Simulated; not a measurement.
SiO2: relaxation of cell and atoms with PBE

The system is SiO2.

```
Si O
1.0
     4.23317    0.00000    0.00000
     0.00000    4.23317    0.00000
     0.00000    0.00000    2.69349
Si O
2 4
Direct
  0.00000 0.00000 0.00000
  0.50000 0.50000 0.50000
  0.80684 0.19316 0.50000
  0.30684 0.30684 0.00000
  0.19316 0.80684 0.50000
  0.69316 0.69316 0.00000
```

The cell comes from a database or a generator and needn't be the stable form of this composition.

```
Program             : unnamed code
Task                : relaxation of cell and atoms
Functional          : PBE
Potentials or basis : PseudoDojo standard (PBE files)
Cutoff              : 1143 eV
Density cutoff      : 4572 eV
k mesh              : 6 × 6 × 10
Occupations         : fermi-dirac, width 0.05 eV
Spin                : no spin polarisation
```

| Property | Result |
| --- | --- |
| Relaxed volume | 8.02 Å³/atom |
| Relaxed cell | a = 4.229 Å, b = 4.229 Å, c = 2.690 Å, α = 90.00°, β = 90.00°, γ = 90.00° |
| Space group after relaxing (to 0.05 Å) | P4_2/mnm (No. 136) |
| Energy gained by relaxing | 0.1 meV/atom |
| Ionic steps | 4 |
| Pressure after relaxing | 0.0 GPa |
| Band gap on the k mesh | 5.14 eV, direct |

Forces in eV/Å, atoms in the order of the input:
```
Si   0.000  0.000  0.000
Si   0.000  0.000  0.000
O    0.002 -0.002  0.000
O    0.002  0.002  0.000
O   -0.002  0.002  0.000
O   -0.002 -0.002  0.000
```

Step by step:
| step | energy change (eV) | largest force (eV/Å) | volume (Å³) |
| --- | --- | --- | --- |
| 1 | 0.0000 | 0.0242 | 48.27 |
| 2 | -0.0004 | 0.0161 | 48.20 |
| 3 | -0.0006 | 0.0024 | 48.10 |
| 4 | -0.0006 | 0.0023 | 48.10 |

Final structure:
```yaml
crystal:
  lattice:
    - [4.22890, 0.00000, 0.00000]
    - [0.00000, 4.22890, 0.00000]
    - [0.00000, 0.00000, 2.68955]
  atoms:
    - { symbol: Si, position: [0.00000, 0.00000, 0.00000] }
    - { symbol: Si, position: [0.50000, 0.50000, 0.50000] }
    - { symbol: O, position: [0.80685, 0.19315, 0.50000] }
    - { symbol: O, position: [0.30685, 0.30685, 0.00000] }
    - { symbol: O, position: [0.19315, 0.80685, 0.50000] }
    - { symbol: O, position: [0.69315, 0.69315, 0.00000] }
```

Levels at points of the mesh, in eV from the valence-band top:
```tsv
k point	band 14	band 15	band 16	band 17	band 18	band 19
(0.00, 0.00, 0.00)	-0.85	-0.85	0.00	5.14	6.64	8.37
(0.00, 0.00, -0.50)	-2.87	-2.56	-2.56	8.71	8.71	12.30
(0.00, -0.50, 0.00)	-2.63	-1.04	-1.04	7.37	7.37	8.95
(0.00, -0.50, -0.50)	-2.21	-1.66	-1.66	8.49	8.49	9.56
(-0.50, -0.50, 0.00)	-2.54	-2.16	-2.16	7.08	7.08	9.85
(-0.50, -0.50, -0.50)	-1.72	-1.47	-1.47	6.90	6.90	10.77
```

Wall time 28 s on 2 threads of Arm Neoverse V1, with other jobs on the host, peak memory 0.5 GiB.

Caveat: the plane-wave basis is chosen anew once the cell has moved, so the energies of steps on either side of that aren't comparable. Expect the measured gap to be larger: semilocal functionals such as PBE lack the derivative discontinuity.
